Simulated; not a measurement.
An input and the part of its output that reports the observables at the nuclei.

The cell is a measured structure from the Crystallography Open Database (COD), atoms as given.

```yaml
crystal:
  lattice:
    - [7.298, 0.0, 0.0]
    - [-3.649, 6.3202533968, 0.0]
    - [0.0, 0.0, 3.899]
  atoms:
    - { symbol: W, position: [0.5, 0.0, 0.0] }
    - { symbol: W, position: [0.5, 0.5, 0.0] }
    - { symbol: W, position: [0.0, 0.5, 0.0] }
    - { symbol: O, position: [0.5, 0.0, 0.5] }
    - { symbol: O, position: [0.5, 0.5, 0.5] }
    - { symbol: O, position: [0.0, 0.5, 0.5] }
    - { symbol: O, position: [0.212, 0.424, 0.0] }
    - { symbol: O, position: [0.788, 0.212, 0.0] }
    - { symbol: O, position: [0.576, 0.788, 0.0] }
    - { symbol: O, position: [0.788, 0.576, 0.0] }
    - { symbol: O, position: [0.212, 0.788, 0.0] }
    - { symbol: O, position: [0.424, 0.212, 0.0] }
kpoints:
  mp_grid: { grid: [5, 5, 8] }
scf:
  occupations: { method: fermi_dirac, width: 0.02 }
hamiltonian:
  xc: pbe
  pseudopotentials: { kind: paw }
output:
  forces: true
  stress: true
  populations: true
  efg: { quadrupole_moments_barn: { O: -0.02558 }, contact_densities: true }
```

```sh
dft run input.yaml --threads 4 --pin off --max-ram 8192MiB --backend cpu --events-out ev --progress --plain --runs-dir out
```

Of the output, the block on the nuclei alone is shown; the set-up, the SCF iterations, energies, forces and stress are cut. One atom of each set with nearly equal values is shown.

```
--- PAW observables at the nuclei: V_zz in 10²¹ V/m², potentials from the cell's mean, atoms counted from 1 ---
  atom   1  W  V_zz =   +19.374855   η = 0.5645   by run symmetry: allowed
            electrostatic potential = -14798.307474 V   contact ρ = 8822136.115955 e/Å³
  atom   4  O  V_zz =    +4.434790   η = 0.0064   by run symmetry: allowed   C_q = -2.7430 MHz
            electrostatic potential = -622.066298 V   contact ρ = 2157.355574 e/Å³
  atom   7  O  V_zz =    +1.985274   η = 0.1284   by run symmetry: allowed   C_q = -1.2279 MHz
            electrostatic potential = -621.888493 V   contact ρ = 2157.676067 e/Å³
```

The run took 5.6 s of wall time (19 s of CPU time) and 0.71 GiB at its peak, on 4 threads of Arm Neoverse V2 (aarch64; 8 cores open to the job, memory cap 8.0 GiB, no GPU), a shared host with a load of 0.3 a core.

At this cell the PBE pressure is 3 GPa (principal stresses up to 9 GPa in size), so it isn't the equilibrium cell of PBE. Without spin–orbit coupling the gradients at and beside W can be off by some per cent, at some sites by more.
